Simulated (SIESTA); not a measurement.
Cu:

```
CELL_PARAMETERS angstrom
0.00000 1.80750 1.80750
1.80750 0.00000 1.80750
1.80750 1.80750 0.00000
ATOMIC_POSITIONS crystal
Cu 0.00000 0.00000 0.00000
```

Base run:

| Property | Result |
| --- | --- |
| Program | SIESTA 5.4.2 |
| Functional | PBE |
| Potentials or basis | PseudoDojo 0.4 standard (PBE files) |
| Basis | DZDP (energy shift 0.003 Ry; two zetas on semicore shells) |
| Grid cutoff | 800 Ry |
| Energy shift | 0.003 Ry |
| k mesh | 13 × 13 × 13 |
| Occupations | fermi-dirac, width 0.05 eV |
| Spin | no spin polarisation |

Its results: band gap on the k mesh none (metal or under the smearing width); pressure 1.0 GPa.

Problem. The run is repeated on the same cell with these changes: basis from DZDP (energy shift 0.003 Ry; two zetas on semicore shells) to SZ (energy shift 0.003 Ry). What comes out?

Solution. Band gap on the k mesh none (metal or under the smearing width); pressure 40.1 GPa.

Caveats: short orbitals over semicore shells can move pressures by several GPa; the basis of atomic orbitals isn't converged, which shifts pressures, moduli and gaps; the basis has no polarisation orbitals (some runs); the pressure on the cell as given is tens of GPa (some runs).

Run times: of two timed runs behind this (PBE single point), the shorter took 8.5 s of wall time and the longer 48 s, on one thread of Intel Xeon Platinum 8259CL (Skylake/Cascade Lake). Launch command of the longer: `siesta Cu.fdf > Cu.out 2>&1`. The hosts were shared with other jobs, which can slow a run.
